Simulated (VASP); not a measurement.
Input of a VASP 6.6.1 run:

File INCAR:

```
PREC = Accurate
ENCUT = 520
EDIFF = 1E-7
ISMEAR = -1
SIGMA = 0.05
LREAL = F
LASPH = T
NELM = 60
ALGO = Normal
ISIF = 2
LWAVE = F
LCHARG = F
GGA = PS
NBANDS = 17
```

File KPOINTS:

```
Automatic mesh
0
Gamma
  11 11 11
```

Contents of POSCAR:

```
PdPt
1.0
    1.3834012978      0.7987071117      4.5603668681
   -1.3834012978      0.7987071117      4.5603668681
    0.0000000000     -1.5974142234      4.5603668681
Pt Pd
1 1
Direct
    0.5000000000      0.5000000000      0.5000000000
    0.0000000000      0.0000000000      0.0000000000
```

Potentials or basis: VASP PAW PBE potentials, release 64 (Pt, Pd).

Command:

```bash
$ cat potpaw_PBE.64/Pt/POTCAR potpaw_PBE.64/Pd/POTCAR > POTCAR
$ mpirun -np 1 vasp_std > vasp.out
```

Problem. Estimate the band gap on the k mesh.

Solution. None (metal or under the smearing width).

Problem. Estimate the pressure.

Solution. -6.2 GPa.

Stress tensor (GPa, compression positive):
```
-5.63  0.00  0.00
 0.00 -5.63  0.00
 0.00  0.00 -7.19
```

Caveat: the PAW data sets were made with another functional, which shifts forces and pressure a little. Spin-orbit coupling is left out, which matters for the levels of Pt.

Run time: the PBEsol single point behind this (2 atoms in its input) took 64 s of wall time on one MPI rank of Intel Xeon 6975P-C (Granite Rapids). The host was shared with other jobs, which can slow a run.
